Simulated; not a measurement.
Runs of the program on Sr3SnO. Symmetry: Pm-3m, No. 221, cubic system. Conventional cell: a = 5.120 Å, b = 5.120 Å, c = 5.120 Å, α = 90.00°, β = 90.00°, γ = 90.00°. Sn (site symmetry m-3m) is surrounded by 12 Sr at 3.62 Å. Around Sr (site symmetry 4/mmm) lie 2 O at 2.56 Å. O (site symmetry m-3m) is surrounded by 6 Sr at 2.56 Å.

```tsv
task	level	potentials or basis	cutoff (eV)	points for each segment of the path	gap on the mesh (eV)	pressure (GPa)
single point	PBE	built-in PAW	600	-	none	1.4
band structure	PBE	built-in PAW earlier set	930	14	none	1.4
band structure	PBEsol	built-in PAW	420	14	none	-0.8
band structure	rPW86-PBE	built-in PAW	420	14	none	(a)
```

Alike in all rows: no spin polarisation; cell as given; k mesh 5 × 5 × 5; smearing fermi-dirac 0.05 eV.

Task: Estimate the missing entries.

Result: (a) 2.9.

Caveats: spin-orbit coupling is left out, which moves the levels of the heavy elements (some runs); the PAW data sets come from PBE, with cores solved anew for the run's functional, which leaves a small shift of forces and pressure (some runs).

A k mesh can miss the band edges, and the runs leave out spin-orbit coupling on Sn, Sr.

A gap of «none» marks a metal or a gap under the smearing width.

The runs don't all hold the same shells in valence.

Wall-clock times with 5 atoms in the input: PBE single point, 2.3 s; rPW86-PBE band structure, 7.2 s; PBEsol band structure, 11 s; PBE band structure, 24 s. They ran on 2 threads of Arm Neoverse V1. This isn't a like-for-like benchmark. The hosts were shared with other jobs. The program was a development build.
